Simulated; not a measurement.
**Band edges of SiC (P6_3mc)**

```xyz
4
Lattice="3.0564 0.0000 0.0000 -1.5282 2.6469 0.0000 0.0000 0.0000 5.0159" Properties=species:S:1:pos:R:3 pbc="T T T"
Si    0.0000    1.7646    0.0231
Si    1.5282    0.8823    2.5310
C     0.0000    1.7646    1.9081
C     1.5282    0.8823    4.4160
```

The conventional cell has a = 3.056 Å, b = 3.056 Å, c = 5.016 Å, α = 90.00°, β = 90.00°, γ = 120.00°. Si (atom 1) is surrounded by 4 C at 1.87 to 1.89 Å. C (atom 3) has 4 Si at 1.87 to 1.89 Å as nearest neighbours.

Level of theory, where no other is named: LDA, all-electron LAPW, scalar-relativistic. k mesh 8×8×4, fixed occupations, basis error target 1 meV/atom. The cell was relaxed by PAW under this functional.

Extrema are searched on a 12×12×8 mesh and refined by Newton steps; masses come from band slopes 0.005 Å⁻¹ away, 1/m* = (1/ħ²) d²E/dk², negative for holes (the finite step makes the lightest masses up to about 3 % heavy). k is in units of the reciprocal vectors.

Question: Where are the band edges, and is the gap direct?

Answer: The valence maximum lies at Gamma (0.000, 0.000, 0.000) and the conduction minimum at K (0.333, 0.333, 0.000), so the Kohn-Sham gap of 2.130 eV is indirect; the least direct gap on the mesh is 3.918 eV. A further conduction extremum at M (0.000, -0.500, 0.000) lies 0.585 eV from the edge (3 equivalent points).

Question: What are the electron masses at the edge?

Answer: The principal masses are 0.259, 0.427, 0.427 mₑ. One valley has a density-of-states mass (m₁m₂m₃)^(1/3) = 0.362; 2 valleys give N^(2/3) times that, 0.574; the direction-averaged conductivity mass 3/Σ(1/mᵢ) is 0.352 mₑ.

Question: Several bands lie at or near the hole edge, or its surface isn't an ellipsoid. What are the masses by direction?

Answer: 

```tsv
direction	branch from the edge	its level at the point (eV from the edge)	m*/mₑ
x	1	0.000	-2.55
x	2	0.000	-0.334
x	3	-0.114	-1.42
y	1	0.000	-2.55
y	2	0.000	-0.334
y	3	-0.114	-1.42
z	1	0.000	-1.55
z	2	0.000	-1.55
z	3	-0.114	-0.207
x+y	1	0.000	-2.55
x+y	2	0.000	-0.334
x+y	3	-0.114	-1.42
x+z	1	0.000	-1.93
x+z	2	0.000	-0.55
x+z	3	-0.114	-0.361
y+z	1	0.000	-1.93
y+z	2	0.000	-0.55
y+z	3	-0.114	-0.361
x+y+z	1	0.000	-2.1
x+y+z	2	0.000	-0.452
x+y+z	3	-0.114	-0.48
```

Question: Along the Cartesian direction x the conduction slope is 0.08915 eV·Å one step out. What is it four steps out, and what does that say?

Answer: 0.3563 eV·Å, 3.997 times the first; a parabola would give 4, so the band is nearly parabolic here.

Question: What electronic dielectric constant and refractive index follow from the same bands (independent particles)?

Answer: ε∞ = (7.23, 7.23, 7.57), so n ≈ √ε∞ = 2.71 (mean over directions) well under the gap and the normal reflectivity is ((n − 1)/(n + 1))² = 0.212. With the conductivity mass, a hydrogenic donor screened by ε∞ alone would bind by 13.6 eV × m*/ε∞² = 89 meV; static screening by the ions makes it shallower. Local fields, left out here, lower ε∞ by several per cent.

Question: What gap does PAW give in the same cell?

Answer: 2.131 eV, 1 meV from the LAPW value.

Question: Cells strained by ±0.5 % (all lengths, zz alone, equal engineering shears γ in yz, zx, xy; ions relaxed) give deformation potentials. How do the edge levels move, in eV per unit strain against the centre of the top valence set?

Answer: 

```json
{"point": "Gamma", "k": "0.00 0.00 0.00", "side": "valence", "bands": "2", "level (eV)": "0.000", "d/dlnV": "0.00", "d/dε_zz": "0.00", "d/dγ": "0.00*", "split/ε_zz": "0.00", "split/γ": "8.52"}
{"point": "Gamma", "k": "0.00 0.00 0.00", "side": "conduction", "bands": "1", "level (eV)": "4.917", "d/dlnV": "-8.48", "d/dε_zz": "5.12", "d/dγ": "-0.12*", "split/ε_zz": "–", "split/γ": "–"}
{"point": "K", "k": "-0.67 0.33 0.00", "side": "valence", "bands": "1", "level (eV)": "-3.903", "d/dlnV": "3.20", "d/dε_zz": "-4.17", "d/dγ": "-0.20", "split/ε_zz": "–", "split/γ": "–"}
{"point": "K", "k": "-0.67 0.33 0.00", "side": "conduction", "bands": "1", "level (eV)": "2.130", "d/dlnV": "1.82", "d/dε_zz": "-5.86", "d/dγ": "-0.13", "split/ε_zz": "–", "split/γ": "–"}
{"point": "M", "k": "0.50 -0.50 0.00", "side": "valence", "bands": "1", "level (eV)": "-1.203", "d/dlnV": "0.31", "d/dε_zz": "-2.37", "d/dγ": "-7.48", "split/ε_zz": "–", "split/γ": "–"}
{"point": "M", "k": "0.50 -0.50 0.00", "side": "conduction", "bands": "1", "level (eV)": "2.715", "d/dlnV": "-1.69", "d/dε_zz": "3.65", "d/dγ": "-11.36", "split/ε_zz": "–", "split/γ": "–"}
{"point": "M", "k": "0.00 0.50 0.00", "side": "valence", "bands": "1", "level (eV)": "-1.203", "d/dlnV": "0.31", "d/dε_zz": "-2.37", "d/dγ": "-0.13", "split/ε_zz": "–", "split/γ": "–"}
{"point": "M", "k": "0.00 0.50 0.00", "side": "conduction", "bands": "1", "level (eV)": "2.715", "d/dlnV": "-1.69", "d/dε_zz": "3.65", "d/dγ": "-0.13", "split/ε_zz": "–", "split/γ": "–"}
{"point": "M", "k": "0.50 0.00 0.00", "side": "valence", "bands": "1", "level (eV)": "-1.203", "d/dlnV": "0.31", "d/dε_zz": "-2.37", "d/dγ": "7.23", "split/ε_zz": "–", "split/γ": "–"}
{"point": "M", "k": "0.50 0.00 0.00", "side": "conduction", "bands": "1", "level (eV)": "2.715", "d/dlnV": "-1.69", "d/dε_zz": "3.65", "d/dγ": "11.10", "split/ε_zz": "–", "split/γ": "–"}
{"point": "A", "k": "0.00 0.00 -0.50", "side": "conduction", "bands": "2", "level (eV)": "5.992", "d/dlnV": "-8.51", "d/dε_zz": "0.71", "d/dγ": "-0.13", "split/ε_zz": "0.00", "split/γ": "0.71"}
{"point": "L", "k": "-0.50 0.00 -0.50", "side": "conduction", "bands": "2", "level (eV)": "3.261", "d/dlnV": "-2.10", "d/dε_zz": "-7.80", "d/dγ": "4.41", "split/ε_zz": "0.00", "split/γ": "9.95"}
{"point": "L", "k": "-0.50 0.50 -0.50", "side": "conduction", "bands": "2", "level (eV)": "3.261", "d/dlnV": "-2.10", "d/dε_zz": "-7.80", "d/dγ": "-4.67", "split/ε_zz": "0.00", "split/γ": "2.68"}
{"point": "L", "k": "0.00 -0.50 -0.50", "side": "conduction", "bands": "2", "level (eV)": "3.261", "d/dlnV": "-2.10", "d/dε_zz": "-7.80", "d/dγ": "-0.13", "split/ε_zz": "0.00", "split/γ": "7.28"}
```

Sets with another level within 0.15 eV are left out, since it mixes in under strain; the reference set stays in any case. Entries marked * vanish by symmetry to first order; what they show is the residue of the finite step. These cells use a basis error target of 0.5 meV/atom.

Keep in mind: semilocal gaps are low, and what follows the gap (onsets, screening, light masses) shifts with it; without spin-orbit coupling, bands that meet at the valence top are not the light and heavy holes of experiment; the frozen-core PAW files of the compared runs were fitted under PBE, their cores solved anew for this functional.

Time and hardware: 10 timed runs behind this (inputs of 4 atoms) needed 2.3 s to 2.3 min of wall time each (median 25 s), on 2 threads of Arm Neoverse V1. Of these: LDA band structure, 53 s. Launch command: `dft run input.yaml --threads 2 --pin off --max-ram 6144MiB --backend cpu --events-out ev --progress --plain --runs-dir out`. The hosts were shared with other jobs. The program was a development build.
